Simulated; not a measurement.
Crystal: SnF4.

```
Sn F
1.0
    -2.02500    2.02500    3.96500
     2.02500   -2.02500    3.96500
     2.02500    2.02500   -3.96500
Sn F
1 4
Direct
  0.00000 0.00000 0.00000
  0.00000 0.50000 0.50000
  0.50000 0.00000 0.50000
  0.76300 0.76300 0.00000
  0.23700 0.23700 0.00000
```

```yaml
Program: an electronic-structure code
Task: relaxation of cell and atoms
Functional: PBE
Dispersion: D4
Potentials_or_basis: built-in PAW
Cutoff: "420 eV (not typed: the program's choice for these potentials)"
k_mesh: 9 × 9 × 9
Occupations: fermi-dirac, width 0.05 eV
Spin: no spin polarisation
```

At the start: volume 13.01 Å³/atom.

**Question.** How do energy, volume and symmetry change on relaxing?

**Answer.** It ends after 10 steps and the volume is 13.85 Å³/atom (+6.5 %); space group I4/mmm (No. 139, to 0.05 Å).

Step by step:
```tsv
step	energy change (eV)	largest force (eV/Å)	volume (Å³)
1	0.0000	0.6542	65.04
2	-0.0492	0.0884	68.11
3	-0.0510	0.0011	68.13
4	-0.0507	0.0006	68.18
5	-0.0720	0.0038	68.18
6	-0.0700	0.0042	68.85
7	-0.0689	0.0003	69.08
8	-0.0735	0.0008	69.08
9	-0.0727	0.0015	69.25
10	-0.0736	0.0018	69.25
```

Final structure:
```xyz
5
Lattice="-2.0679 2.0679 4.0485 2.0679 -2.0679 4.0485 2.0679 2.0679 -4.0485" Properties=species:S:1:pos:R:3 pbc="T T T"
Sn    0.0000    0.0000    0.0000
F     2.0679    0.0000    0.0000
F     0.0000    2.0679    0.0000
F     0.0000    0.0000    6.1952
F     0.0000    0.0000    1.9019
```

Caveat: the plane-wave basis is chosen anew once the cell has moved, so the energies of steps on either side of that aren't comparable; the pressure holds a Pulay correction of +0.8 GPa for the finite cutoff.

The PBE+D4 cell relaxation behind this (5 atoms in its input) needed 38 s of wall time on 2 threads of Arm Neoverse V2, with a peak memory of 0.42 GiB. The command was `dft run input.yaml --threads 2 --pin off --max-ram 5632MiB --backend cpu --events-out ev --progress --plain --runs-dir out`. The host was shared with other jobs. The program was a development build.
